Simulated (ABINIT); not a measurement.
# ZrB (Fm-3m) in ABINIT: settings compared

Aim: see how the results for ZrB move with the level of theory and the settings. Levels: PBE, PBEsol. Tasks: equation of state, single point.

Program: ABINIT 10.8.3 (patched build). These are calculated values, not measurements. Logs are shortened: lines on timing, memory, paths and dates and some standing lists are left out, and cuts for length are marked. The log counts tension as positive stress, the text compression.

## 1. Starting point

It takes space group Fm-3m (No. 225, cubic). The conventional cell has a = 4.650 Å, b = 4.650 Å, c = 4.650 Å, α = 90.00°, β = 90.00°, γ = 90.00°. Around Zr (site symmetry m-3m) lie 6 B at 2.33 Å. B (site symmetry m-3m) is surrounded by 6 Zr at 2.33 Å.

## 2. Equation of state, PBE

The input, run.abi:

```
ndtset 7
getwfk -1
scalecart1 3*0.9795861087
scalecart2 3*0.9864848297
scalecart3 3*0.9932883884
scalecart4 3*1.0000000000
scalecart5 3*1.0066227096
scalecart6 3*1.0131594038
scalecart7 3*1.0196128224

pp_dirpath "./"
pseudos "Zr.GGA_PBE-JTH.xml, B.GGA_PBE-JTH.xml"

acell 6.2135074315 6.2135074315 6.2135074315
rprim
     0.0000000000     0.7071067812     0.7071067812
     0.7071067812     0.0000000000     0.7071067812
     0.7071067812     0.7071067812     0.0000000000
ntypat 2
znucl 40 5
natom 2
typat 1 2
xred
     0.0000000000     0.0000000000     0.0000000000
     0.5000000000     0.5000000000     0.5000000000

ecut 17.0
pawecutdg 34.0
pawxcdev 0

kptopt 1
ngkpt 10 10 10
nshiftk 1
shiftk 0.0 0.0 0.0

ixc 11

nband 12
occopt 3
tsmear 0.05 eV

nstep 100
tolvrs 1.0e-9

iomode 3
prtwf 1
prtden 0
prteig 0
prtebands 0
enunit 2
```

Potentials or basis: JTH PAW PBE v2.0.

On the command line:

```console
$ abinit run.abi > log 2>&1
```

run.abo:

```text
.Version 10.8.3 of ABINIT
 DATASET    1 : space group Fm -3 m (#225); Bravais cF (face-center cubic)
================================================================================
 Values of the parameters that define the memory need for DATASET  1.
     intxc =       0    ionmov =       0      iscf =      17    lmnmax =      18
     lnmax =       6     mgfft =      24  mpssoang =       3    mqgrid =    3001
     natom =       2  nloc_mem =       2    nspden =       1   nspinor =       1
    nsppol =       1      nsym =      48    n1xccc =       1    ntypat =       2
    occopt =       3   xclevel =       2
       mpw =         548          nfft =       13824          nkpt =          47
 PAW method is used; the additional fine FFT grid is defined by:
   mgfftf=        32    nfftf =     32768
================================================================================
================================================================================
[... 71 lines left out ...]
 DATASET    7 : space group Fm -3 m (#225); Bravais cF (face-center cubic)
================================================================================
 Values of the parameters that define the memory need for DATASET  7.
     intxc =       0    ionmov =       0      iscf =      17    lmnmax =      18
     lnmax =       6     mgfft =      24  mpssoang =       3    mqgrid =    3001
     natom =       2  nloc_mem =       2    nspden =       1   nspinor =       1
    nsppol =       1      nsym =      48    n1xccc =       1    ntypat =       2
    occopt =       3   xclevel =       2
       mpw =         612          nfft =       13824          nkpt =          47
 PAW method is used; the additional fine FFT grid is defined by:
   mgfftf=        36    nfftf =     46656
================================================================================
================================================================================

--------------------------------------------------------------------------------
------------- Echo of variables that govern the present computation ------------
--------------------------------------------------------------------------------
 -outvars: echo values of preprocessed input variables --------
            acell      6.2135074315E+00  6.2135074315E+00  6.2135074315E+00 Bohr
              amu      9.12240000E+01  1.08110000E+01
             ecut      1.70000000E+01 Hartree
           enunit           2
           getwfk          -1
              ixc          11
           jdtset        1    2    3    4    5    6    7
         kptrlatt       10    0    0      0   10    0      0    0   10
          kptrlen1     6.08666557E+01
          kptrlen2     6.12953082E+01
          kptrlen3     6.17180478E+01
          kptrlen4     6.21350743E+01
          kptrlen5     6.25465769E+01
          kptrlen6     6.29527348E+01
          kptrlen7     6.33537185E+01
            natom           2
            nband          12
           ndtset           7
            ngfft          24      24      24
          ngfftdg1         32      32      32
          ngfftdg2         36      36      36
          ngfftdg3         36      36      36
          ngfftdg4         36      36      36
          ngfftdg5         36      36      36
          ngfftdg6         36      36      36
          ngfftdg7         36      36      36
             nkpt          47
            nstep         100
             nsym          48
           ntypat           2
           occopt           3
        pawecutdg      3.40000000E+01 Hartree
         pawxcdev           0
           prtden           0
        prtebands           0
           prteig           0
            rprim1     0.0000000000E+00  6.9267198023E-01  6.9267198023E-01
                       6.9267198023E-01  0.0000000000E+00  6.9267198023E-01
                       6.9267198023E-01  6.9267198023E-01  0.0000000000E+00
            rprim2     0.0000000000E+00  6.9755011263E-01  6.9755011263E-01
                       6.9755011263E-01  0.0000000000E+00  6.9755011263E-01
                       6.9755011263E-01  6.9755011263E-01  0.0000000000E+00
            rprim3     0.0000000000E+00  7.0236095512E-01  7.0236095512E-01
                       7.0236095512E-01  0.0000000000E+00  7.0236095512E-01
                       7.0236095512E-01  7.0236095512E-01  0.0000000000E+00
            rprim4     0.0000000000E+00  7.0710678120E-01  7.0710678120E-01
                       7.0710678120E-01  0.0000000000E+00  7.0710678120E-01
                       7.0710678120E-01  7.0710678120E-01  0.0000000000E+00
            rprim5     0.0000000000E+00  7.1178974407E-01  7.1178974407E-01
                       7.1178974407E-01  0.0000000000E+00  7.1178974407E-01
                       7.1178974407E-01  7.1178974407E-01  0.0000000000E+00
            rprim6     0.0000000000E+00  7.1641188486E-01  7.1641188486E-01
                       7.1641188486E-01  0.0000000000E+00  7.1641188486E-01
                       7.1641188486E-01  7.1641188486E-01  0.0000000000E+00
            rprim7     0.0000000000E+00  7.2097514092E-01  7.2097514092E-01
                       7.2097514092E-01  0.0000000000E+00  7.2097514092E-01
                       7.2097514092E-01  7.2097514092E-01  0.0000000000E+00
          spgroup         225
           tolvrs      1.00000000E-09
           tsmear      1.83746611E-03 Hartree
            typat      1  2
           useylm           1
           xangst1     0.0000000000E+00  0.0000000000E+00  0.0000000000E+00
                       2.2775377012E+00  2.2775377012E+00  2.2775377012E+00
           xangst2     0.0000000000E+00  0.0000000000E+00  0.0000000000E+00
                       2.2935772275E+00  2.2935772275E+00  2.2935772275E+00
           xangst3     0.0000000000E+00  0.0000000000E+00  0.0000000000E+00
                       2.3093955015E+00  2.3093955015E+00  2.3093955015E+00
           xangst4     0.0000000000E+00  0.0000000000E+00  0.0000000000E+00
                       2.3249999985E+00  2.3249999985E+00  2.3249999985E+00
           xangst5     0.0000000000E+00  0.0000000000E+00  0.0000000000E+00
                       2.3403977983E+00  2.3403977983E+00  2.3403977983E+00
           xangst6     0.0000000000E+00  0.0000000000E+00  0.0000000000E+00
                       2.3555956123E+00  2.3555956123E+00  2.3555956123E+00
           xangst7     0.0000000000E+00  0.0000000000E+00  0.0000000000E+00
                       2.3705998105E+00  2.3705998105E+00  2.3705998105E+00
            xcart1     0.0000000000E+00  0.0000000000E+00  0.0000000000E+00
                       4.3039224968E+00  4.3039224968E+00  4.3039224968E+00
            xcart2     0.0000000000E+00  0.0000000000E+00  0.0000000000E+00
                       4.3342328087E+00  4.3342328087E+00  4.3342328087E+00
            xcart3     0.0000000000E+00  0.0000000000E+00  0.0000000000E+00
                       4.3641250143E+00  4.3641250143E+00  4.3641250143E+00
            xcart4     0.0000000000E+00  0.0000000000E+00  0.0000000000E+00
                       4.3936132399E+00  4.3936132399E+00  4.3936132399E+00
            xcart5     0.0000000000E+00  0.0000000000E+00  0.0000000000E+00
                       4.4227108644E+00  4.4227108644E+00  4.4227108644E+00
            xcart6     0.0000000000E+00  0.0000000000E+00  0.0000000000E+00
                       4.4514305706E+00  4.4514305706E+00  4.4514305706E+00
            xcart7     0.0000000000E+00  0.0000000000E+00  0.0000000000E+00
                       4.4797843960E+00  4.4797843960E+00  4.4797843960E+00
             xred      0.0000000000E+00  0.0000000000E+00  0.0000000000E+00
                       5.0000000000E-01  5.0000000000E-01  5.0000000000E-01
            znucl       40.00000    5.00000

================================================================================

 chkinp: Checking input parameters for consistency, jdtset=   1.

 chkinp: Checking input parameters for consistency, jdtset=   2.
[... 40 lines left out ...]
 getcut: wavevector=  0.0000  0.0000  0.0000  ngfft=  32  32  32
         ecut(hartree)=     34.000   => boxcut(ratio)=   2.00293

--- Pseudopotential description ------------------------------------------------
- pspini: atom type   1  psp file is ./Zr.GGA_PBE-JTH.xml
 Pseudopotential format is: paw10
 basis_size (lnmax)=  6 (lmn_size= 18), orbitals=   0   0   1   1   2   2
 Spheres core radius: rc_sph= 2.22030268
 Shapefunction is BESSEL type: shapef(r,l)=aa(1,l)*jl(q(1,l)*r)+aa(2,l)*jl(q(2,l)*r)
 Radius for shape functions =  2.22030268
 Compensation charge density is not taken into account in XC energy/potential

- pspini: atom type   2  psp file is ./B.GGA_PBE-JTH.xml
 Pseudopotential format is: paw10
 basis_size (lnmax)=  4 (lmn_size=  8), orbitals=   0   0   1   1
 Spheres core radius: rc_sph= 1.70616958
 Shapefunction is SIN type: shapef(r)=[sin(pi*r/rshp)/(pi*r/rshp)]**2
 Radius for shape functions =  1.40269776
 Compensation charge density is not taken into account in XC energy/potential

   2.96918609E+02                                ecore*ucvol(ha*bohr**3)
--------------------------------------------------------------------------------

================================================================================

--- !BeginCycle
iteration_state: {dtset: 1, }
solver: {iscf: 17, nstep: 100, nline: 4, wfoptalg: 10, }
tolerances: {tolvrs: 1.00E-09, }
...
[... 1296 lines left out ...]
-Cartesian components of stress tensor (GPa)         [Pressure=  1.9520E+01 GPa]
- sigma(1 1)= -1.95201244E+01  sigma(3 2)=  0.00000000E+00
- sigma(2 2)= -1.95201244E+01  sigma(3 1)=  0.00000000E+00
- sigma(3 3)= -1.95201244E+01  sigma(2 1)=  0.00000000E+00

== END DATASET(S) ==============================================================
================================================================================

 -outvars: echo values of variables after computation  --------
            acell      6.2135074315E+00  6.2135074315E+00  6.2135074315E+00 Bohr
           etotal1    -5.0370412195E+01
           etotal2    -5.0376222064E+01
           etotal3    -5.0381258930E+01
           etotal4    -5.0385584871E+01
           etotal5    -5.0389257492E+01
           etotal6    -5.0392332284E+01
           etotal7    -5.0394856438E+01
            fcart1    -0.0000000000E+00 -0.0000000000E+00 -0.0000000000E+00
                      -0.0000000000E+00 -0.0000000000E+00 -0.0000000000E+00
            fcart2    -0.0000000000E+00 -0.0000000000E+00 -0.0000000000E+00
                      -0.0000000000E+00 -0.0000000000E+00 -0.0000000000E+00
            fcart3    -0.0000000000E+00 -0.0000000000E+00 -0.0000000000E+00
                      -0.0000000000E+00 -0.0000000000E+00 -0.0000000000E+00
            fcart4    -0.0000000000E+00 -0.0000000000E+00 -0.0000000000E+00
                      -0.0000000000E+00 -0.0000000000E+00 -0.0000000000E+00
            fcart5    -0.0000000000E+00 -0.0000000000E+00 -0.0000000000E+00
                      -0.0000000000E+00 -0.0000000000E+00 -0.0000000000E+00
[... 38 lines left out ...]
                       0.0000000000E+00  0.0000000000E+00  0.0000000000E+00
           xangst1     0.0000000000E+00  0.0000000000E+00  0.0000000000E+00
                       2.2775377012E+00  2.2775377012E+00  2.2775377012E+00
           xangst2     0.0000000000E+00  0.0000000000E+00  0.0000000000E+00
                       2.2935772275E+00  2.2935772275E+00  2.2935772275E+00
           xangst3     0.0000000000E+00  0.0000000000E+00  0.0000000000E+00
                       2.3093955015E+00  2.3093955015E+00  2.3093955015E+00
           xangst4     0.0000000000E+00  0.0000000000E+00  0.0000000000E+00
                       2.3249999985E+00  2.3249999985E+00  2.3249999985E+00
           xangst5     0.0000000000E+00  0.0000000000E+00  0.0000000000E+00
                       2.3403977983E+00  2.3403977983E+00  2.3403977983E+00
           xangst6     0.0000000000E+00  0.0000000000E+00  0.0000000000E+00
                       2.3555956123E+00  2.3555956123E+00  2.3555956123E+00
           xangst7     0.0000000000E+00  0.0000000000E+00  0.0000000000E+00
                       2.3705998105E+00  2.3705998105E+00  2.3705998105E+00
             xred      0.0000000000E+00  0.0000000000E+00  0.0000000000E+00
                       5.0000000000E-01  5.0000000000E-01  5.0000000000E-01
 Calculation completed.
```

Wall time 62 s (1 thread of Arm Neoverse V1, shared host); peak memory 0.14 GiB.

Results:

```yaml
Equilibrium_volume: outside the volumes run
```

Energy against volume, from the lowest point:
```
volume (Å³/atom)  energy (meV/atom)
          11.814             332.58
          12.065             253.53
          12.317             185.00
          12.568             126.15
          12.819              76.18
          13.071              34.34
          13.322               0.00
```

## 3. Single point, PBEsol

The input, run.abi:

```
# Pseudopotentials
pp_dirpath "./"
pseudos "Zr.upf, B.upf"

# Structure
acell 6.2135074315 6.2135074315 6.2135074315
rprim
     0.0000000000     0.7071067812     0.7071067812
     0.7071067812     0.0000000000     0.7071067812
     0.7071067812     0.7071067812     0.0000000000
ntypat 2
znucl 40 5
natom 2
typat 1 2
xred
     0.0000000000     0.0000000000     0.0000000000
     0.5000000000     0.5000000000     0.5000000000

# Plane-wave basis
ecut 38.0

# k points
kptopt 1
ngkpt 10 10 10
nshiftk 1
shiftk 0.0 0.0 0.0

# Exchange and correlation
ixc -116133

# Bands and occupations
nband 12
occopt 3
tsmear 0.05 eV

# SCF cycle
nstep 100
tolvrs 1.0e-10

# Output
iomode 3
prtwf 0
prtden 0
prteig 0
prtebands 0
enunit 2
```

Potentials or basis: PseudoDojo NC SR PBEsol v0.4.1 standard.

On the command line:

```console
$ abinit run.abi > log 2>&1
```

run.abo:

```text
.Version 10.8.3 of ABINIT
 Symmetries : space group Fm -3 m (#225); Bravais cF (face-center cubic)
================================================================================
 Values of the parameters that define the memory need of the present run
     intxc =       0    ionmov =       0      iscf =       7    lmnmax =       6
     lnmax =       6     mgfft =      36  mpssoang =       3    mqgrid =    3001
     natom =       2  nloc_mem =       1    nspden =       1   nspinor =       1
    nsppol =       1      nsym =      48    n1xccc =    2501    ntypat =       2
    occopt =       3   xclevel =       2
       mpw =        1916          nfft =       46656          nkpt =          47
================================================================================
================================================================================

--------------------------------------------------------------------------------
------------- Echo of variables that govern the present computation ------------
--------------------------------------------------------------------------------
 -outvars: echo values of preprocessed input variables --------
            acell      6.2135074315E+00  6.2135074315E+00  6.2135074315E+00 Bohr
              amu      9.12240000E+01  1.08110000E+01
             ecut      3.80000000E+01 Hartree
           enunit           2
              ixc     -116133
         kptrlatt       10    0    0      0   10    0      0    0   10
          kptrlen      6.21350743E+01
            natom           2
            nband          12
            ngfft          36      36      36
[... 166 lines left out ...]
kinetic             :  1.66196377541555E+01
hartree             :  6.23478392814916E+00
xc                  : -1.12759175007230E+01
Ewald energy        : -4.43794561828008E+01
psp_core            :  1.95331751453677E+00
local_psp           : -2.81088354107562E+01
non_local_psp       :  5.40445276158443E+00
internal            : -5.35520171358540E+01
'-kT*entropy'       : -2.98006452857007E-04
total_energy        : -5.35523151423069E+01
total_energy_eV     : -1.45723273170381E+03
band_energy         : -3.47663938245488E+00
...

 Cartesian components of stress tensor (hartree/bohr^3)
  sigma(1 1)= -9.97063691E-04  sigma(3 2)=  0.00000000E+00
  sigma(2 2)= -9.97063691E-04  sigma(3 1)=  0.00000000E+00
  sigma(3 3)= -9.97063691E-04  sigma(2 1)=  0.00000000E+00

-Cartesian components of stress tensor (GPa)         [Pressure=  2.9335E+01 GPa]
- sigma(1 1)= -2.93346266E+01  sigma(3 2)=  0.00000000E+00
- sigma(2 2)= -2.93346266E+01  sigma(3 1)=  0.00000000E+00
- sigma(3 3)= -2.93346266E+01  sigma(2 1)=  0.00000000E+00

== END DATASET(S) ==============================================================
================================================================================

 -outvars: echo values of variables after computation  --------
            acell      6.2135074315E+00  6.2135074315E+00  6.2135074315E+00 Bohr
           etotal     -5.3552315142E+01
            fcart     -0.0000000000E+00 -0.0000000000E+00 -0.0000000000E+00
                      -0.0000000000E+00 -0.0000000000E+00 -0.0000000000E+00
            rprim      0.0000000000E+00  7.0710678120E-01  7.0710678120E-01
                       7.0710678120E-01  0.0000000000E+00  7.0710678120E-01
                       7.0710678120E-01  7.0710678120E-01  0.0000000000E+00
           strten     -9.9706369097E-04 -9.9706369097E-04 -9.9706369097E-04
                       0.0000000000E+00  0.0000000000E+00  0.0000000000E+00
           xangst      0.0000000000E+00  0.0000000000E+00  0.0000000000E+00
                       2.3249999985E+00  2.3249999985E+00  2.3249999985E+00
             xred      0.0000000000E+00  0.0000000000E+00  0.0000000000E+00
                       5.0000000000E-01  5.0000000000E-01  5.0000000000E-01
 Calculation completed.
```

Wall time 29 s (1 thread of Arm Neoverse V1, shared host); peak memory 0.08 GiB.

Results:

```
Free energy                                           : -1457.2327 eV
Pressure                                              : 29.3 GPa
Band gap on the k mesh                                : none (metal or under the smearing width)
Valence electrons inside the program's atomic spheres : Zr 8.49; B 2.55
```

Caveat: the pressure on the cell as given is tens of GPa.

## 4. Equation of state, PBEsol

The input, run.abi:

```
# Datasets: one volume each
ndtset 7
getwfk -1
scalecart1 3*0.9795861087
scalecart2 3*0.9864848297
scalecart3 3*0.9932883884
scalecart4 3*1.0000000000
scalecart5 3*1.0066227096
scalecart6 3*1.0131594038
scalecart7 3*1.0196128224

# Pseudopotentials
pp_dirpath "./"
pseudos "Zr.upf, B.upf"

# Structure
acell 3*1.0 Angstrom
rprim
     0.0000000000     2.3250000000     2.3250000000
     2.3250000000     0.0000000000     2.3250000000
     2.3250000000     2.3250000000     0.0000000000
ntypat 2
znucl 40 5
natom 2
typat 1 2
xred
     0.0000000000     0.0000000000     0.0000000000
     0.5000000000     0.5000000000     0.5000000000

# Plane-wave basis
ecut 38.0

# k points
kptopt 1
ngkpt 10 10 10
nshiftk 1
shiftk 0.0 0.0 0.0

# Exchange and correlation
ixc -116133

# Bands and occupations
nband 12
occopt 3
tsmear 0.05 eV

# SCF cycle
nstep 100
tolvrs 1.0e-10

# Output
iomode 3
prtwf 1
prtden 0
prteig 0
prtebands 0
enunit 2
```

On the command line:

```console
$ abinit run.abi > log 2>&1
```

Wall time 2.9 min (1 thread of Arm Neoverse V1, shared host); peak memory 0.11 GiB.

It converged, with:

* Equilibrium volume: 14.36 Å³/atom (rough: see the caveat)
* Bulk modulus: 172 GPa (rough)

Energy against volume, from the lowest point:
```
volume (Å³/atom)  energy (meV/atom)
          11.814             283.18
          12.065             213.02
          12.317             153.10
          12.568             102.59
          12.819              60.71
          13.071              26.73
          13.322               0.00
```

Caveat: pressures at fixed basis lie under the slope of the energies; the minimum lies near or beyond the end of the volumes run.

[end of part 1 of 2]
